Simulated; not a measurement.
Here is a calculation.

The input input.yaml:

```yaml
crystal:
  lattice:
    - [0.0, 3.0393308489, 3.0393308489]
    - [3.0393308489, 0.0, 3.0393308489]
    - [3.0393308489, 3.0393308489, 0.0]
  atoms:
    - { symbol: Lu, position: [0.0, 0.0, 0.0] }
    - { symbol: Sb, position: [0.5, 0.5, 0.5] }
hamiltonian:
  xc: pbe
  pseudopotentials: { kind: paw }
  dispersion: d3bj
kpoints:
  mp_grid: { grid: [8, 8, 8] }
scf:
  occupations: { method: fermi_dirac, width: 0.05 }
output:
  forces: true
  stress: true
  write_density: true
  write_potential: true
  elf: true
  volumetric_format: npy
relax:
  f_tol: 0.01
  max_steps: 40
  cell: { stress_tol: 0.05 }
```

Potentials or basis: built-in PAW.

Command:

```sh
$ dft run input.yaml --threads 2 --pin off --max-ram 5632MiB --backend cpu --events-out ev --progress --plain --runs-dir out
```

(1) Estimate the relaxed volume.

(2) Predict the space group after relaxing (to 0.05 Å).

(3) What does it give for the band gap on the k mesh?

(4) Estimate the relaxed cell.

Results:

(1) 27.17 Å³/atom.

(2) Fm-3m (No. 225).

(3) none (metal or under the smearing width).

(4) a = 4.252 Å, b = 4.252 Å, c = 4.252 Å, α = 60.00°, β = 60.00°, γ = 60.00°.

Caveat: pairwise dispersion overbinds metals, which lowers pressure and volume.

Cost: the PBE+D3(BJ) cell relaxation behind this (2 atoms in its input) took 3.6 s on 2 threads of Intel Xeon 6975P-C (Granite Rapids), with a peak memory of 0.45 GiB. The host was shared with other jobs. The program was a development build.
